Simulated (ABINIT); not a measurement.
Runs of ABINIT 10.8.3 (patched build) on B2W. The structure is hexagonal, space group P6/mmm (No. 191). Conventional cell: a = 3.020 Å, b = 3.020 Å, c = 3.050 Å, α = 90.00°, β = 90.00°, γ = 120.00°. W (site symmetry 6/mmm) is surrounded by 12 B at 2.32 Å. Around B (site symmetry -6m2) lie 3 B at 1.74 Å. 

| task | level | potentials or basis | k mesh | cutoff (eV) | bands in the sums | broadening (eV) | scissor shift (eV) | tensor components | gap on the mesh (eV) | pressure (GPa) |
| --- | --- | --- | --- | --- | --- | --- | --- | --- | --- | --- |
| single point | PBEsol | PseudoDojo NC SR PBEsol v0.4.1 standard | 8 × 8 × 7 | 925 | - | - | - | - | none | 30.4 |
| single point | LDA | PseudoDojo NC SR LDA v0.4.1 standard | 8 × 8 × 7 | 1034 | - | - | - | - | none | 21.8 |
| single point | LDA | PseudoDojo NC SR LDA v0.4.1 standard | 8 × 8 × 7 | 816 | - | - | - | - | none | (a) |
| optical spectrum | PBEsol | PseudoDojo NC SR PBEsol v0.4.1 standard | 12 × 12 × 10, shifted | 925 | 16 | 0.2 | 0 | [11, 33] | - | 30.3 |
| single point | PBEsol | PseudoDojo NC SR PBEsol v0.4.1 standard | 8 × 8 × 7 | 1034 | - | - | - | - | none | 30.5 |

Alike in all rows: no spin polarisation; cell as given; smearing fermi-dirac 0.05 eV.

Fill in the values left out.

(a) 20.9.

Caveats: the pressure on the cell as given is tens of GPa (some runs); so large a pressure means that the cell lies far from this level's equilibrium, or that cutoff or potentials fall short (some runs); the intraband (Drude) term is left out (some runs); spectra need much finer meshes, so this one isn't converged (some runs).

A k mesh can miss the band edges, and the runs leave out spin-orbit coupling on W.

A gap of «none» marks a metal or a gap under the smearing width.

Not every run made on this cell is shown here.

Timing: 5 timed runs behind this (inputs of 3 atoms) took 19 s to 3.1 min of wall time each (median 30 s), on one thread of Arm Neoverse V1 or Intel Xeon Platinum 8488C (Sapphire Rapids). For example: LDA single point (2 runs), 19 to 30 s each; PBEsol single point (2 runs), 26 to 32 s each. The times give a sense of scale, and aren't a controlled comparison. The hosts were shared, so the times are rough.
